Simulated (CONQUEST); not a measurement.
The system is SbSI.

```
CELL_PARAMETERS angstrom
4.16000 0.00000 0.00000
0.00000 8.49000 0.00000
0.00000 0.00000 10.10000
ATOMIC_POSITIONS crystal
I 0.75000 0.98500 0.32500
I 0.25000 0.01500 0.67500
I 0.75000 0.48500 0.17500
I 0.25000 0.51500 0.82500
Sb 0.75000 0.38200 0.63000
Sb 0.25000 0.61800 0.37000
Sb 0.75000 0.88200 0.87000
Sb 0.25000 0.11800 0.13000
S 0.75000 0.66500 0.56000
S 0.25000 0.33500 0.44000
S 0.75000 0.16500 0.94000
S 0.25000 0.83500 0.06000
```

- Program: CONQUEST 1.3
- Task: single point
- Functional: PBE
- Potentials or basis: PseudoDojo NC PBE, DZP, grid cutoff 120 Ha
- k mesh: 7 × 3 × 3
- Occupations: fermi-dirac, width 0.05 eV
- Spin: no spin polarisation

On this cell: pressure 1.1 GPa; largest force 0.840 eV/Å; band gap on the k mesh 1.59 eV, indirect (least direct gap 1.61 eV).

The same run follows on a disturbed copy (atoms moved at random, drawn with an rms of 0.05 Å):

```xyz
12
Lattice="4.1600 0.0000 0.0000 0.0000 8.4900 0.0000 0.0000 0.0000 10.1000" Properties=species:S:1:pos:R:3 pbc="T T T"
I     3.1426    8.3255    3.2922
I     0.9707    0.1196    6.8333
I     3.1094    4.1621    1.7545
I     1.0704    4.3698    8.3452
Sb    3.1396    3.2442    6.3380
Sb    1.0563    5.2459    3.7463
Sb    3.0646    7.4917    8.7703
Sb    1.0714    0.9609    1.3075
S     3.0922    5.6485    5.5987
S     1.0606    2.8559    4.4516
S     3.1249    1.3297    9.4725
S     1.0518    7.1198    0.5963
```

Problem. What does the disturbed cell give?

Solution. The energy moves by +1.2 meV/atom; pressure 1.8 GPa; largest force 1.261 eV/Å; band gap on the k mesh 1.53 eV, indirect (least direct gap 1.56 eV).

Forces on the atoms (eV/Å):
```
I   -0.057  0.137  0.352
I    0.199  0.006 -0.554
I    0.048 -0.083 -0.387
I   -0.100 -0.089  0.244
Sb  -0.005 -0.152 -0.528
Sb  -0.023  0.409  0.439
Sb  -0.001 -0.918  0.650
Sb   0.015  0.793 -0.613
S    0.131 -0.213 -0.489
S   -0.046 -0.054  0.744
S   -0.043  0.693  1.053
S   -0.072 -0.530 -0.931
```

Stress tensor (GPa, compression positive):
```
 0.57  0.11 -0.31
 0.11  3.52  0.22
-0.31  0.22  1.22
```

Caveats: spin-orbit coupling is left out, which moves the levels of the heavy elements; an odd mesh through Γ misses points on the zone boundary, where band edges often lie; the basis of atomic orbitals isn't converged, which shifts pressures, moduli and gaps.

Of two timed runs behind this (PBE single point), the shorter took 57 s of wall time and the longer 69 s, on one thread of Intel Xeon 6975P-C (Granite Rapids). Launch command: `OMP_NUM_THREADS=1 Conquest`. The hosts were shared, so the times are rough.
